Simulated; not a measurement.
Stress against strain in BN

```yaml
crystal:
  lattice:
    - [2.50399, 0.00000, 0.00000]
    - [-1.25200, 2.16852, 0.00000]
    - [0.00000, 0.00000, 6.66120]
  atoms:
    - { symbol: B, position: [0.33333, 0.66667, 0.25000] }
    - { symbol: B, position: [0.66667, 0.33333, 0.75000] }
    - { symbol: N, position: [0.33333, 0.66667, 0.75000] }
    - { symbol: N, position: [0.66667, 0.33333, 0.25000] }
```

Atoms are numbered in the order listed.

The cell is COD entry 9008997, as deposited and not checked against the literature; nothing was relaxed.

These are results of an electronic-structure code, DFT, PBEsol, all-electron LAPW, scalar-relativistic, not measurements.

Settings: a Γ-centred 11×11×4 k mesh, Fermi–Dirac smearing of 0.02 eV, basis error target 1 meV/atom, no spin polarisation.

The strain is applied along the Cartesian axes of the cell as listed (γ is the engineering shear, twice εxy = εyz = εzx). Fractional coordinates are held (clamped ions).

σ is the change of stress from the unstrained cell, whose pressure is 0.41 GPa (positive in compression); in σ tension is positive, so slopes are stress–strain coefficients at that pressure.

Only quantities that a quadratic follows smoothly over the whole series are listed; rougher ones are left out.

| γ | σxy (GPa) | σyz (GPa) |
| --- | --- | --- |
| -0.0300 | -11.07 | 0.03 |
| -0.0200 | -7.40 | -0.02 |
| -0.0100 | -3.71 | -0.03 |
| 0.0000 | 0.00 | 0.00 |
| 0.0100 | 3.73 | 0.07 |
| 0.0300 | 11.23 | 0.30 |

Problem. Fit the series and read off the stiffness at zero strain.

Solution. Least-squares fits y = p0 + p1 x + p2 x² to the rows give σxy (GPa): p1 = 372, p2 = 88; σyz (GPa): p1 = 4.57, p2 = 180.

Problem. One run, at γ = 0.0200, is withheld. Predict its row.

Solution. The fits give 7.47, 0.16; the run gave 7.47, 0.17.

Cost: 7 timed runs behind this (inputs of 4 atoms) took 28 to 80 s of wall time each (median 73 s), on one thread of Arm Neoverse V2. Launch command: `dft run input.yaml --threads 1 --pin off --max-ram 6144MiB --backend cpu --events-out ev --progress --plain --runs-dir out`. The hosts were shared with other jobs. The program was a development build.
